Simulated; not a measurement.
# Ir: a strain scan

This session takes Ir and sets out to strain the cell along the Voigt pattern (0, 0, 1, 0, 0, 0).

Computed with an electronic-structure code (DFT PBE, scalar-relativistic, plane waves, PAW, unless a step's input says otherwise).

**1. The starting structure**

It takes space group Fm-3m (No. 225, cubic). Conventional cell: a = 3.839 Å, b = 3.839 Å, c = 3.839 Å, α = 90.00°, β = 90.00°, γ = 90.00°. Ir (site symmetry m-3m) is surrounded by 12 Ir at 2.71 Å.

Structure file:

```
CELL_PARAMETERS angstrom
0.00000 1.91970 1.91970
1.91970 0.00000 1.91970
1.91970 1.91970 0.00000
ATOMIC_POSITIONS crystal
Ir 0.00000 0.00000 0.00000
```

No relaxation comes first: the listed cell is the starting point.

**2. The reference cell**

Reference values: F = -11935.3023 eV; pressure 9.13 GPa; largest force 0.000 eV/Å; gap on the mesh none (metal). It was computed beforehand with the settings of the runs below.

**3. The scan: a strain scan**

The cell is strained by ε times the Voigt pattern (0, 0, 1, 0, 0, 0) (xx, yy, zz, yz, xz, xy; engineering shear), with fractional coordinates fixed (clamped ions). The stress on the pattern is the sum of the stress components weighted by it, tension positive.

**4. At ε = -0.0600**

input.yaml reads:

```yaml
crystal:
  lattice:
    - [0.0, 1.9197, 1.804518]
    - [1.9197, 0.0, 1.804518]
    - [1.9197, 1.9197, 0.0]
  atoms:
    - { symbol: Ir, position: [0.0, 0.0, 0.0] }
basis:
  ecutwfc: 420
kpoints:
  mp_grid: { grid: [22, 22, 22] }
hamiltonian:
  xc: pbe
scf:
  occupations: { method: gaussian, width: 0.15 }
output:
  forces: true
  stress: true
  eigenvalues: true
```

The run is started by

```console
$ dft run input.yaml --threads 1 --pin off --max-ram 2560MiB --backend cpu --events-out ev --progress --plain --runs-dir out
```

**5. ε = 0.0450**

input.yaml, as its differences from that of step 4:

```diff
@@ -2,4 +2,4 @@
   lattice:
-    - [0.0, 1.9197, 1.804518]
-    - [1.9197, 0.0, 1.804518]
+    - [0.0, 1.9197, 2.0060865]
+    - [1.9197, 0.0, 2.0060865]
     - [1.9197, 1.9197, 0.0]
```

**6. ε = -0.0300**

input.yaml, as its differences from that of step 5:

```diff
@@ -2,4 +2,4 @@
   lattice:
-    - [0.0, 1.9197, 2.0060865]
-    - [1.9197, 0.0, 2.0060865]
+    - [0.0, 1.9197, 1.862109]
+    - [1.9197, 0.0, 1.862109]
     - [1.9197, 1.9197, 0.0]
```

**7. ε = 0.0150**

input.yaml, as its differences from that of step 6:

```diff
@@ -2,4 +2,4 @@
   lattice:
-    - [0.0, 1.9197, 1.862109]
-    - [1.9197, 0.0, 1.862109]
+    - [0.0, 1.9197, 1.9484955]
+    - [1.9197, 0.0, 1.9484955]
     - [1.9197, 1.9197, 0.0]
```

**8. At ε = 0.0600**

input.yaml, as its differences from that of step 7:

```diff
@@ -2,4 +2,4 @@
   lattice:
-    - [0.0, 1.9197, 1.9484955]
-    - [1.9197, 0.0, 1.9484955]
+    - [0.0, 1.9197, 2.034882]
+    - [1.9197, 0.0, 2.034882]
     - [1.9197, 1.9197, 0.0]
```

**9. ε = -0.0450**

input.yaml, as its differences from that of step 8:

```diff
@@ -2,4 +2,4 @@
   lattice:
-    - [0.0, 1.9197, 2.034882]
-    - [1.9197, 0.0, 2.034882]
+    - [0.0, 1.9197, 1.8333135]
+    - [1.9197, 0.0, 1.8333135]
     - [1.9197, 1.9197, 0.0]
```

**10. ε = 0.0300**

input.yaml, as its differences from that of step 9:

```diff
@@ -2,4 +2,4 @@
   lattice:
-    - [0.0, 1.9197, 1.8333135]
-    - [1.9197, 0.0, 1.8333135]
+    - [0.0, 1.9197, 1.977291]
+    - [1.9197, 0.0, 1.977291]
     - [1.9197, 1.9197, 0.0]
```

**11. At ε = -0.0150**

input.yaml, as its differences from that of step 10:

```diff
@@ -2,4 +2,4 @@
   lattice:
-    - [0.0, 1.9197, 1.977291]
-    - [1.9197, 0.0, 1.977291]
+    - [0.0, 1.9197, 1.8909045]
+    - [1.9197, 0.0, 1.8909045]
     - [1.9197, 1.9197, 0.0]
```

**12. ε = 0.0525**

input.yaml, as its differences from that of step 11:

```diff
@@ -2,4 +2,4 @@
   lattice:
-    - [0.0, 1.9197, 1.8909045]
-    - [1.9197, 0.0, 1.8909045]
+    - [0.0, 1.9197, 2.02048425]
+    - [1.9197, 0.0, 2.02048425]
     - [1.9197, 1.9197, 0.0]
```

(Steps that only read results are left out.)

Q: Predict the outcome of this session. Wanted: slope of the stress at ε = 0, over ±0.0150.

As calculated:

| quantity | value |
| --- | --- |
| slope of the stress at ε = 0, over ±0.0150 | 642 GPa |

In words: From the stress slope, C33 is about 642 GPa with the ions clamped. The reference stands under 9.1 GPa, so this is no zero-stress constant. The undisturbed cell is not the lowest point: the energy is 5.9 meV/atom lower at ε = 0.0150; the cell was taken as given and not relaxed at this level. Compression costs more than tension: 164.6 against 41.4 meV/atom at the ends. Spin-orbit coupling is left out for Ir.

**Sources of the measured values.**

Iridium (fcc metal, Fm-3m): electronic spectra and dielectric response

Iridium is a face-centred cubic metal held together largely by a broad, partly filled 5d band that crosses the Fermi level, so its low-energy optical response joins free-carrier and interband parts. Reflectivity of a sputtered polycrystalline film on oxidised silicon at room temperature, analysed by Kramers–Kronig transformation and Drude–Lorentz fitting, gives a bound-charge dielectric constant at zero frequency of 48 ± 10 [3]. This excludes the Drude term and corresponds to the interband part of a calculated response. Because the crystal is cubic, the film gives the same optical information as a single crystal [3]. The interband absorption peaks include those at 1.0, 1.9, 3.1 and 4.2 eV; they are assigned to transitions from occupied to empty 5d bands with the help of a calculated density of states [3].

Valence-band photoemission on iridium powder places the d-band centre at −3.99 eV relative to the Fermi level [4]. The spectrum samples occupied states only, so a centre taken over the whole d band would lie higher.

The empty 5d states appear at the L₃ edge. The fitted white-line maximum of a powder at room temperature is at 11218.1 ± 0.1 eV [1], while the first derivative for a metal foil gives a threshold of 11215.8 eV [2]. The two mark different points of the edge and need not coincide.

For the metallic component of the 4f₇/₂ and 4f₅/₂ core levels, photoemission gives about 61.0 and 64.0 eV in an anodised Ir(Ni) film on glassy carbon [5], and 60.8 and 63.8 eV in a partly oxidised film grown by atomic layer deposition on NiO/Ni/ZrO₂/n-Si [6]. The spin-orbit splitting is 3.0 eV in both.

Sources

[1] "Spin-Orbit Coupling in Iridium-Based 5d Compounds Probed by X-ray Absorption Spectroscopy" (2012, arXiv:1205.6540)
[2] "Iridium Single Atoms to Nanoparticles: Nurturing the Local Synergy with Cobalt‐Oxide Supported Palladium Nanoparticles for Oxygen Reduction Reaction" (2024, doi:10.1002/advs.202404076)
[3] "Dielectric constants of Ir, Ru, Pt, and IrO2: Contributions from bound charges" (2006, arXiv:cond-mat/0607027)
[4] "Sub-10-nm-sized Au@AuxIr1−x metal-core/alloy-shell nanoparticles as highly durable catalysts for acidic water splitting" (2024, doi:10.1093/nsr/nwae056)
[5] "Oxygen Evolution Reaction at IrO2/Ir(Ni) Film Electrodes Prepared by Galvanic Replacement and Anodization: Effect of Precursor Ni Film Thickness" (2019, doi:10.3390/molecules24112095)
[6] "Atomically dispersed iridium catalysts on silicon photoanode for efficient photoelectrochemical water splitting" (2023, doi:10.1038/s41467-023-36335-0)

Time and hardware: 9 of the runs behind this (PBE single point) needed 5.1 to 8.8 s of wall time each (median 8.6 s), on one thread of Arm Neoverse V1 or Intel Xeon Platinum 8259CL (Skylake/Cascade Lake). The hosts were shared, so the times are rough. The program was a development build.
